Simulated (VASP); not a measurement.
TiH2:

```
CELL_PARAMETERS angstrom
-1.60097 1.60097 2.08391
1.60097 -1.60097 2.08391
1.60097 1.60097 -2.08391
ATOMIC_POSITIONS crystal
Ti 0.00000 0.00000 0.00000
H 0.25000 0.75000 0.50000
H 0.75000 0.25000 0.50000
```

The cell comes from a database or a generator and needn't be the stable form of this composition.

| Item | Value |
| --- | --- |
| Program | VASP 6.6.1 |
| Task | relaxation of cell and atoms |
| Functional | PBE |
| Dispersion | D3(BJ) |
| Potentials or basis | VASP PAW PBE potentials, release 64 (Ti_sv, H) |
| Cutoff | 600 eV |
| k mesh | 18 × 18 × 18 |
| Occupations | gaussian, width 0.1 eV |
| Spin | no spin polarisation |

At the start: pressure -5.2 GPa; volume 7.12 Å³/atom.

Question: Where does the relaxation end?

Answer: Over 5 steps the energy falls by 4.2 meV/atom and the volume is 6.87 Å³/atom (-3.6 %); space group I4/mmm (No. 139, to 0.05 Å).

Step by step:
```tsv
step	energy change (eV)	largest force (eV/Å)	pressure (GPa)	volume (Å³)
1	0.0000	0.0000	-5.19	21.37
2	-0.0126	0.0000	-0.39	20.66
3	-0.0127	0.0000	-0.04	20.61
4	-0.0127	0.0000	0.09	20.59
5	-0.0127	0.0000	0.01	20.61
```

Final structure:
```yaml
crystal:
  lattice:
    - [-1.58134, 1.58134, 2.06006]
    - [1.58134, -1.58134, 2.06006]
    - [1.58134, 1.58134, -2.06006]
  atoms:
    - { symbol: Ti, position: [0.00000, 0.00000, 0.00000] }
    - { symbol: H, position: [0.25000, 0.75000, 0.50000] }
    - { symbol: H, position: [0.75000, 0.25000, 0.50000] }
```

Caveat: pairwise dispersion overbinds metals, which lowers pressure and volume.

The PBE+D3(BJ) cell relaxation behind this (3 atoms in its input) took 9.7 min on one MPI rank of Intel Xeon Platinum 8259CL (Skylake/Cascade Lake). Command: `mpirun -np 1 vasp_std > vasp.out`. The host was shared, so the time is rough.
